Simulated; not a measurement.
Free-standing chains of the atoms of MgSe, named by their start (strip: triangular double chain, ladder: square double chain); atoms and period are relaxed, and energies count from relaxed bulk MgSe (F-43m, not its usual structure, 26.93 Å³/atom, gap on the mesh 2.54 eV).

Method: DFT PBE, scalar-relativistic, plane waves, PAW.

Cutoff 420 eV, Gaussian smearing of 0.05 eV, energies at zero smearing, symmetry of each start kept, collinear spin where a moment is listed.

```
          start atoms k mesh excess energy (eV per host atom) period (Å) gap on the mesh (eV) highest filled level or Fermi level under vacuum (eV)
   linear chain      2  1×1×14                             1.009       4.682                  2.21                                                   5.54
dimerised chain      2  1×1×14                             1.009       4.681                  2.21                                                   5.54
   zigzag chain      2  1×1×15                             0.965       4.469                  2.32                                                      -
   ladder chain      4  1×1×14                             0.502       4.722                  2.94                                                      -
    strip chain      2  1×1×26                             1.466       2.959                  0.09                                                      -
```

Zero in every row: size of the moment (μB per cell).

An odd mesh misses points on the zone edge, so a gap read on it can be too wide.

Gaps under about 0.2 eV rest on few k points and may close between them. Each run keeps its start's symmetry and one magnetic start, so lower states can exist. Rows stand on unlike meshes and boxes, so starts that end alike can differ by a few hundredths of an eV per atom.

Cost: 5 runs of about 11 core-minutes in all, on Arm Neoverse V2 (shared hosts).